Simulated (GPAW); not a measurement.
**K2S in GPAW: convergence with bands over the usual count**

The system is K2S.

```
CELL_PARAMETERS angstrom
0.00000 3.70694 3.70694
3.70694 0.00000 3.70694
3.70694 3.70694 0.00000
ATOMIC_POSITIONS crystal
K 0.25000 0.25000 0.25000
K 0.75000 0.75000 0.75000
S 0.00000 0.00000 0.00000
```

The cell is a database's computed one.

| Quantity | Value |
| --- | --- |
| Program | GPAW 26.7.0 |
| Task | convergence study |
| Functional | LDA |
| Potentials or basis | the program's PAW data sets (release 1.2.1) made for this functional |
| Cutoff | 600 eV |
| Basis | pw |
| k mesh | 6 × 6 × 6 |
| Occupations | fermi-dirac, width 0.05 eV |
| Spin | no spin polarisation |

These are the settings of the first run; the series varies bands over the usual count, with any setting tied to it.

Hardware: 1 thread of Arm Neoverse V1, with other jobs on the host.

| bands over the usual count | energy less the tightest run, at zero smearing (meV/atom) | SCF cycles | CPU time (s) | peak memory (GiB) |
| --- | --- | --- | --- | --- |
| 0.72 | 0.00 | 10 | 18 | 0.18 |
| 0.8 | 0.00 | 9 | 19 | 0.18 |
| 0.9 | 0.00 | 9 | 21 | 0.18 |
| 1 | 0.00 | 9 | 23 | 0.18 |
| 1.3 | 0.00 | 9 | 31 | 0.19 |
| 1.7 | 0.00 | 9 | 40 | 0.2 |
| 2.5 | 0.00 | 9 | 58 | 0.22 |

Against the tightest run, the energy stays within 1 meV/atom from 0.72 on. The tightest run that finished is the yardstick and may itself not be fully converged.
